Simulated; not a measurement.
Input and command of a calculation (plane waves; scalar-relativistic PAW potentials unless the input names others):

```yaml
crystal:
  lattice:
    - [2.9351830927, 0.0, 0.0]
    - [-1.4675915464, 2.5419431231, 0.0]
    - [0.0, 0.0, 4.7969043409]
  atoms:
    - { symbol: Ag, position: [0.3333333333, 0.6666666667, 0.25] }
    - { symbol: Ag, position: [0.6666666667, 0.3333333333, 0.75] }
basis:
  ecutwfc: 420
kpoints:
  mp_grid: { grid: [18, 18, 10] }
hamiltonian:
  xc: pbe
scf:
  occupations: { method: fermi_dirac, width: 2.0 }
  max_iter: 60
output:
  forces: true
  eigenvalues: true
  stress: true
```

```bash
dft run input.yaml --threads 1 --pin off --max-ram 2560MiB --backend cpu --events-out ev --progress --plain --runs-dir out
```

Abridged log:
```
Basis set: ecut = 420 eV, 701 PW (Γ), exchange–correlation on 40×40×72 points (8 copies of the dense FFT grid, shifted against one another)
Bands: 43, of which v1, the nominal top of the filled ones, is band 19 counted from 1 (18 counted from 0)
Symmetry: 24 space group operations
k-points: 222 of 3240
SCF iter   1: F=—  HF=-15187.413495 eV  |F-HF|=—  |Δ(HF+E_count)|=         —  Δρ=4.48e-2  dr2=7.89e-1  ethr=1.77e-3  ⟨swp⟩=6.5  Hψ=39035  notcnv=0
SCF iter   2: F=—  HF=-15187.259560 eV  |F-HF|=—  |Δ(HF+E_count)|=   1.54e-1  Δρ=2.23e-2  dr2=2.11e-1  ethr=1.77e-3  ⟨swp⟩=1.0  Hψ=11322  notcnv=0
SCF iter   3: F=—  HF=-15187.200198 eV  |F-HF|=—  |Δ(HF+E_count)|=   5.94e-2  Δρ=4.63e-3  dr2=7.95e-3  ethr=5.55e-4  ⟨swp⟩=1.0  Hψ=9546  notcnv=0
SCF iter   4: F=—  HF=-15187.199844 eV  |F-HF|=—  |Δ(HF+E_count)|=   3.54e-4  Δρ=1.13e-3  dr2=2.71e-4  ethr=2.09e-5  ⟨swp⟩=1.3  Hψ=11088  notcnv=0
SCF iter   5: F=—  HF=-15187.199961 eV  |F-HF|=—  |Δ(HF+E_count)|=   1.17e-4  Δρ=2.44e-4  dr2=2.02e-5  ethr=7.12e-7  ⟨swp⟩=2.7  Hψ=14157  notcnv=0
SCF iter   6: F=—  HF=-15187.199965 eV  |F-HF|=—  |Δ(HF+E_count)|=   4.07e-6  Δρ=5.50e-5  dr2=1.06e-6  ethr=5.32e-8  ⟨swp⟩=2.0  Hψ=12164  notcnv=0
SCF iter   7: F=-15187.199965 eV  HF=-15187.199965 eV  |F-HF|=3.35e-9  |Δ(HF+E_count)|=   9.26e-8  Δρ=9.17e-6  dr2=2.56e-8  ethr=2.63e-10  ⟨swp⟩=7.0  Hψ=38780  notcnv=0
SCF 1 converged in 7 iterations: F = -15187.199965 eV  dr2 = 2.56e-8
SCF converged after 7 iterations
Free energy (F): -15187.199965 eV
Harris-Foulkes:  -15187.199965 eV  (|F-HF|=3.35e-9)
Internal energy: -15172.984102 eV  (E = F + TS)
E sigma→0 (E₀):  -15180.092034 eV
Entropy (-TS):   -14.215863 eV (-7107.931 meV/atom)
Fermi energy:    17.526193 eV
--- Forces (eV/Å), atoms counted from 1 ---
  atom   1  Ag     0.00000000     0.00000000     0.00000000
  atom   2  Ag     0.00000000     0.00000000     0.00000000
--- Stress (GPa, compression-positive) ---
       22.870648       0.000000       0.000000
        0.000000      22.870648       0.000000
        0.000000       0.000000      22.887324
  P = ⅓ Tr σ = 22.8762 GPa (228.762 kbar)
```

Problem. What should be changed?

Solution. The fault is a smearing of electronvolts (scf.occupations: {"method": "gaussian", "width": 0.1} → {"method": "fermi_dirac", "width": 2.0}, the first being the value of the sound run). Setting it back cures it. The run converged all the same, with an energy at zero smearing 502 meV/atom above the reference's, pressure 22.88 GPa, largest force 0.000 eV/Å, no gap on the mesh, so convergence alone doesn't show that an input is right. A reference run on usual settings, whose relaxation ended at this geometry, converged, and the end of its own relaxation has pressure -0.03 GPa, largest force 0.000 eV/Å, no gap on the mesh.

It took 14 s on 1 thread of AMD EPYC 7R43 64-Core Processor (Zen 3) (shared host), peak memory 0.53 GiB.